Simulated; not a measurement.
# CsI: equation of state

One table from this session's results is given with a row withheld; the runs are named, their logs left out.

Computed with an electronic-structure code (DFT r²SCAN, scalar-relativistic, unless a step's input says otherwise).

## Starting point

Symmetry: Pm-3m, No. 221, cubic system. Conventional cell: a = 4.665 Å, b = 4.665 Å, c = 4.665 Å, α = 90.00°, β = 90.00°, γ = 90.00°. Cs (site symmetry m-3m) has 8 I at 4.04 Å as nearest neighbours. I (site symmetry m-3m) is surrounded by 8 Cs at 4.04 Å.

Structure file:

```xyz
2
Lattice="4.6652 0.0000 0.0000 0.0000 4.6652 0.0000 0.0000 0.0000 4.6652" Properties=species:S:1:pos:R:3 pbc="T T T"
Cs    0.0000    0.0000    0.0000
I     2.3326    2.3326    2.3326
```

The cell is one relaxed in the Materials Project, used as it stands.

Atoms are numbered in the order of the input: Cs1, I2.

The first run:

input.yaml reads:

```yaml
crystal:
  lattice:
    - [4.5861253318, 0.0, 0.0]
    - [0.0, 4.5861253318, 0.0]
    - [0.0, 0.0, 4.5861253318]
  atoms:
    - { symbol: Cs, position: [0.0, 0.0, 0.0] }
    - { symbol: I, position: [0.5, 0.5, 0.5] }
kpoints:
  mp_grid: { grid: [7, 7, 7] }
scf:
  occupations: { method: fermi_dirac, width: 0.02 }
hamiltonian:
  xc: r2scan
  pseudopotentials: { kind: all_electron, lapw: { basis_error: 0.001 } }
output:
  forces: true
  stress: true
  eigenvalues: true
```

Among the steps run: Volume × 0.95, LAPW; Volume × 0.95, PAW; Volume × 0.95, crystal datasets; Volume × 0.975, LAPW; Volume × 0.975, PAW; Volume × 1.025, LAPW; Volume × 1.025, PAW; Volume × 1.05, LAPW; Volume × 1.05, PAW; Volume × 1.05, crystal datasets.

One table of the session follows, with a row left open; its other results are not shown here.

It belongs to the step «The equation of state». 

```
          method  volume (Å³/atom)  pressure (GPa)  gap on the k mesh (eV)
            LAPW            48.229            0.21                    4.59
            LAPW            49.498           -0.12                    4.50
            LAPW            50.767           -0.39                    4.41
            LAPW            52.036           -0.62                    4.33
            LAPW            53.306           -0.82                    4.25
             PAW            48.229               ?                       ?
             PAW            49.498           -0.12                    4.50
             PAW            50.767           -0.39                    4.41
             PAW            52.036           -0.62                    4.33
             PAW            53.306           -0.82                    4.25
crystal datasets            48.229            0.21                    4.59
crystal datasets            50.767           -0.39                    4.41
crystal datasets            53.306           -0.82                    4.25
```

Q: Estimate the row for PAW, 48.229 from the others.

**Answer.** pressure (GPa): 0.20; gap on the k mesh (eV): 4.59. In the column «pressure (GPa)» it lies between PAW, 49.498 (-0.12) and LAPW, 48.229 (0.21).

Limits of these values: Warnings in the runs' records: gradients without spin orbit, crystal datasets made.

Run times: 12 timed runs behind this (inputs of 2 atoms) took 6.2 to 45 s of wall time each (median 8.2 s), on one thread (processor not recorded). The program was a development build.
